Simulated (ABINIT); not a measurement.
The system is MgSc.

```
Sc Mg
1.0
     3.59645    0.00000    0.00000
     0.00000    3.59645    0.00000
     0.00000    0.00000    3.59645
Sc Mg
1 1
Direct
  0.50000 0.50000 0.50000
  0.00000 0.00000 0.00000
```

The cell comes from a database or a generator and needn't be the stable form of this composition.

```yaml
Program: ABINIT 10.8.3 (patched build)
Task: single point
Functional: PBE
Potentials_or_basis: JTH PAW PBE v2.0
Cutoff: 517 eV
k_mesh: 7 × 7 × 7
Occupations: fermi-dirac, width 0.05 eV
Spin: no spin polarisation
```

On this cell: pressure -0.2 GPa; largest force zero by symmetry; band gap on the k mesh none (metal or under the smearing width).

The same run follows on a disturbed copy (atoms moved at random, drawn with an rms of 0.05 Å):

```
Sc Mg
1.0
     3.59645    0.00000    0.00000
     0.00000    3.59645    0.00000
     0.00000    0.00000    3.59645
Sc Mg
1 1
Direct
  0.50614 0.48885 0.50678
  0.00351 0.00586 0.99669
```

Question: What changes?

Answer: The energy (extrapolated to zero smearing) moves by +5.0 meV/atom; pressure -0.2 GPa; largest force 0.279 eV/Å; band gap on the k mesh none (metal or under the smearing width).

Forces on the atoms (eV/Å):
```
Sc  -0.035  0.238 -0.142
Mg   0.035 -0.238  0.142
```

Stress tensor (GPa, compression positive):
```
-0.14 -0.02  0.01
-0.02 -0.21 -0.06
 0.01 -0.06 -0.16
```

Timing: of two timed runs behind this (PBE single point; inputs of 2 atoms), the shorter took 15 s of wall time and the longer 86 s, on one thread of Arm Neoverse V2. Launch command: `abinit run.abi > log 2>&1`. The hosts were shared with other jobs.
